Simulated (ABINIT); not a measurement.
# CdS (Hawleyite) (F-43m) in ABINIT: settings compared, part 2 of 2

ABINIT 10.8.3 (patched build). The steps go on from the part before.

## Step 3: Band structure, r2SCAN

Input file run.abi:

```
# Datasets: ground state, then fixed potential
ndtset 2

# Pseudopotentials
pp_dirpath "./"
pseudos "Cd.LDA_PW-JTH.xml, S.LDA_PW-JTH.xml"

# Structure
acell 7.7942771716 7.7942771716 7.7942771716
rprim
     0.0000000000     0.7071067812     0.7071067812
     0.7071067812     0.0000000000     0.7071067812
     0.7071067812     0.7071067812     0.0000000000
ntypat 2
znucl 48 16
natom 2
typat 1 2
xred
     0.0000000000     0.0000000000     0.0000000000
     0.7500000000     0.7500000000     0.7500000000

# Plane-wave basis
ecut 24.0
pawecutdg 46.0

# Exchange and correlation
ixc -497498
usekden 1
pawxcdev 0

# Bands and occupations
occopt 3
tsmear 0.00183747

# SCF cycle
nstep 100

# Output
iomode 3
prtwf 0
prteig 0
prtebands 0
prtden1 1
prtkden1 1
prtvha1 1
prtvclmb1 1
prtpot1 1

# Dataset 1
kptopt1 1
ngkpt1 8 8 8
nshiftk1 1
shiftk1 0.0 0.0 0.0
nband1 13
tolvrs1 1.0e-7

# Dataset 2: bands along G-X-W-K-G-L-U-W-L-K
iscf2 -2
getden2 1
getkden2 1
nband2 17
nbdbuf2 2
tolwfr2 1.0e-12
kptopt2 -9
ndivsm2 8
prteig2 1
kptbounds2
     0.0000000000     0.0000000000     0.0000000000
     0.5000000000     0.0000000000     0.5000000000
     0.5000000000     0.2500000000     0.7500000000
     0.3750000000     0.3750000000     0.7500000000
     0.0000000000     0.0000000000     0.0000000000
     0.5000000000     0.5000000000     0.5000000000
     0.6250000000     0.2500000000     0.6250000000
     0.5000000000     0.2500000000     0.7500000000
     0.5000000000     0.5000000000     0.5000000000
     0.3750000000     0.3750000000     0.7500000000
```

Potentials or basis: JTH PAW LDA v2.0.

Run with:

```console
abinit run.abi > log 2>&1
```

Results (log left out):

```
Free energy                                           : -1007.5601 eV
Pressure                                              : 1.3 GPa
Band gap on the k mesh                                : 1.55 eV, direct
Band gap along the path                               : 1.55 eV, direct
Valence electrons inside the program's atomic spheres : Cd 10.46; S 3.59
```

Levels at the corners of the path, in eV from the valence-band top:
```
point  band 7  band 8  band 9  band 10  band 11  band 12
    Γ    0.00    0.00    0.00     1.55     7.04     7.04
    X   -3.98   -1.93   -1.93     3.85     4.75     9.73
    W   -3.92   -2.32   -2.25     5.72     5.92     7.77
    K   -3.96   -2.59   -1.57     4.59     5.86     8.93
    Γ    0.00    0.00    0.00     1.55     7.04     7.04
    L   -4.47   -0.77   -0.77     3.45     7.46     7.46
    U   -3.96   -2.59   -1.57     4.59     5.86     8.93
    W   -3.92   -2.32   -2.25     5.72     5.92     7.77
    L   -4.47   -0.77   -0.77     3.45     7.46     7.46
    K   -3.96   -2.59   -1.57     4.59     5.86     8.93
```

Caveat: totals of a meta-GGA on PAW files have another zero than those of a GGA; the PAW data sets were made with another functional, which shifts forces and pressure a little.

## Step 4: Equation of state, RPBE

Input file run.abi:

```
# Datasets: one volume each
ndtset 7
getwfk -1
scalecart1 3*0.9795861087
scalecart2 3*0.9864848297
scalecart3 3*0.9932883884
scalecart4 3*1.0000000000
scalecart5 3*1.0066227096
scalecart6 3*1.0131594038
scalecart7 3*1.0196128224

# Pseudopotentials
pp_dirpath "./"
pseudos "Cd.GGA_PBE-JTH.xml, S.GGA_PBE-JTH.xml"

# Structure
acell 3*1.0
rprim
     0.0000000000     5.5113862425     5.5113862425
     5.5113862425     0.0000000000     5.5113862425
     5.5113862425     5.5113862425     0.0000000000
ntypat 2
znucl 48 16
natom 2
typat 1 2
xred
     0.0000000000     0.0000000000     0.0000000000
     0.7500000000     0.7500000000     0.7500000000

# Plane-wave basis
ecut 20.0
pawecutdg 40.0

# k points
kptopt 1
ngkpt 8 8 8
nshiftk 1
shiftk 0.0 0.0 0.0

# Exchange and correlation
ixc 15

# Bands and occupations
nband 13
occopt 3
tsmear 0.00183747

# SCF cycle
nstep 100
tolvrs 1.0e-9

# Output
iomode 3
prtwf 1
prtden 0
prteig 0
prtebands 0
enunit 1
```

Potentials or basis: JTH PAW PBE v2.0.

Run with:

```console
abinit run.abi > log 2>&1
```

run.abo:

```text
.Version 10.8.3 of ABINIT
 DATASET    1 : space group F-4 3 m (#216); Bravais cF (face-center cubic)
================================================================================
 Values of the parameters that define the memory need for DATASET  1.
     intxc =       0    ionmov =       0      iscf =      17    lmnmax =      18
     lnmax =       6     mgfft =      32  mpssoang =       3    mqgrid =    3001
     natom =       2  nloc_mem =       2    nspden =       1   nspinor =       1
    nsppol =       1      nsym =      24    n1xccc =       1    ntypat =       2
    occopt =       3   xclevel =       2
       mpw =        1365          nfft =       32768          nkpt =          29
 PAW method is used; the additional fine FFT grid is defined by:
   mgfftf=        45    nfftf =     91125
================================================================================
================================================================================
[... 71 lines left out ...]
 DATASET    7 : space group F-4 3 m (#216); Bravais cF (face-center cubic)
================================================================================
 Values of the parameters that define the memory need for DATASET  7.
     intxc =       0    ionmov =       0      iscf =      17    lmnmax =      18
     lnmax =       6     mgfft =      32  mpssoang =       3    mqgrid =    3001
     natom =       2  nloc_mem =       2    nspden =       1   nspinor =       1
    nsppol =       1      nsym =      24    n1xccc =       1    ntypat =       2
    occopt =       3   xclevel =       2
       mpw =        1540          nfft =       32768          nkpt =          29
 PAW method is used; the additional fine FFT grid is defined by:
[... 1416 lines left out ...]
            acell      1.0000000000E+00  1.0000000000E+00  1.0000000000E+00 Bohr
           etotal1    -5.7857733790E+01
           etotal2    -5.7859801358E+01
           etotal3    -5.7861490471E+01
           etotal4    -5.7862817859E+01
           etotal5    -5.7863830123E+01
           etotal6    -5.7864552198E+01
           etotal7    -5.7865022889E+01
            fcart1    -0.0000000000E+00 -0.0000000000E+00 -0.0000000000E+00
                      -0.0000000000E+00 -0.0000000000E+00 -0.0000000000E+00
            fcart2     1.5476683396E-30 -3.8691708490E-31 -7.7383416981E-31
                      -1.5476683396E-30  3.8691708490E-31  7.7383416981E-31
            fcart3    -0.0000000000E+00 -0.0000000000E+00 -0.0000000000E+00
                      -0.0000000000E+00 -0.0000000000E+00 -0.0000000000E+00
            fcart4    -0.0000000000E+00 -0.0000000000E+00 -0.0000000000E+00
                      -0.0000000000E+00 -0.0000000000E+00 -0.0000000000E+00
            fcart5    -9.1002397852E-30  4.5501198926E-30  3.0334132617E-30
                       9.1002397852E-30 -4.5501198926E-30 -3.0334132617E-30
[... 38 lines left out ...]
                       0.0000000000E+00  0.0000000000E+00  0.0000000000E+00
           xangst1     0.0000000000E+00  0.0000000000E+00  0.0000000000E+00
                       4.2854443262E+00  4.2854443262E+00  4.2854443262E+00
           xangst2     0.0000000000E+00  0.0000000000E+00  0.0000000000E+00
                       4.3156245058E+00  4.3156245058E+00  4.3156245058E+00
           xangst3     0.0000000000E+00  0.0000000000E+00  0.0000000000E+00
                       4.3453883742E+00  4.3453883742E+00  4.3453883742E+00
           xangst4     0.0000000000E+00  0.0000000000E+00  0.0000000000E+00
                       4.3747499971E+00  4.3747499971E+00  4.3747499971E+00
           xangst5     0.0000000000E+00  0.0000000000E+00  0.0000000000E+00
                       4.4037226959E+00  4.4037226959E+00  4.4037226959E+00
           xangst6     0.0000000000E+00  0.0000000000E+00  0.0000000000E+00
                       4.4323190988E+00  4.4323190988E+00  4.4323190988E+00
           xangst7     0.0000000000E+00  0.0000000000E+00  0.0000000000E+00
                       4.4605511918E+00  4.4605511918E+00  4.4605511918E+00
             xred      0.0000000000E+00  0.0000000000E+00  0.0000000000E+00
                       7.5000000000E-01  7.5000000000E-01  7.5000000000E-01
 Calculation completed.
```

Results:

* Equilibrium volume: 27.09 Å³/atom (rough: see the caveat)
* Bulk modulus: 48 GPa (rough)

Energy against volume, from the lowest point:
| volume (Å³/atom) | energy (meV/atom) |
| --- | --- |
| 23.319 | 99.17 |
| 23.815 | 71.04 |
| 24.312 | 48.06 |
| 24.808 | 30.00 |
| 25.304 | 16.23 |
| 25.800 | 6.40 |
| 26.296 | 0.00 |

Caveat: the cutoff is too short for stress, so the log's stress isn't used; pressures at fixed basis lie under the slope of the energies; the minimum lies near or beyond the end of the volumes run; the PAW data sets were made with another functional, which shifts forces and pressure a little.
